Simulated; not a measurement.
The system is Cu3N.

```
Cu N
1.0
     3.80700    0.00000    0.00000
     0.00000    3.80700    0.00000
     0.00000    0.00000    3.80700
Cu N
3 1
Cartesian
  0.0000 0.0000 1.9035
  0.0000 1.9035 0.0000
  1.9035 0.0000 0.0000
  0.0000 0.0000 0.0000
```

```yaml
Program: an electronic-structure code
Task: relaxation of cell and atoms
Functional: BLYP
Potentials_or_basis: built-in PAW
Cutoff: "420 eV (not typed: the program's choice for these potentials)"
k_mesh: 7 × 7 × 7
Occupations: fermi-dirac, width 0.05 eV
Spin: no spin polarisation
```

At the start: volume 13.79 Å³/atom.

Question: Where does the relaxation end?

Answer: It ends after 7 steps and the volume is 14.73 Å³/atom (+6.8 %); space group Pm-3m (No. 221, to 0.05 Å).

Step by step:
```
step  energy change (eV)  largest force (eV/Å)  volume (Å³)
   1              0.0000                0.0000        55.18
   2             -0.0523                0.0000        56.67
   3             -0.0763                0.0000        58.60
   4             -0.0762                0.0000        58.81
   5             -0.0841                0.0000        58.81
   6             -0.0840                0.0000        58.92
   7             -0.0842                0.0000        58.92
```

Final structure:
```xyz
4
Lattice="3.8912 0.0000 0.0000 0.0000 3.8912 0.0000 0.0000 0.0000 3.8912" Properties=species:S:1:pos:R:3 pbc="T T T"
Cu    0.0000    0.0000    1.9456
Cu    0.0000    1.9456    0.0000
Cu    1.9456    0.0000    0.0000
N     0.0000    0.0000    0.0000
```

Caveat: the plane-wave basis is chosen anew once the cell has moved, so the energies of steps on either side of that aren't comparable; the PAW data sets come from PBE, with cores solved anew for the run's functional, which leaves a small shift of forces and pressure.

The BLYP cell relaxation behind this (4 atoms in its input) needed 19 s of wall time on 2 threads of Intel Xeon at 2.5 GHz (Skylake/Cascade Lake), with a peak memory of 0.4 GiB. Command: `dft run input.yaml --threads 2 --pin off --max-ram 5632MiB --backend cpu --events-out ev --progress --plain --runs-dir out`. The host was shared, so the time is rough. The program was a development build.
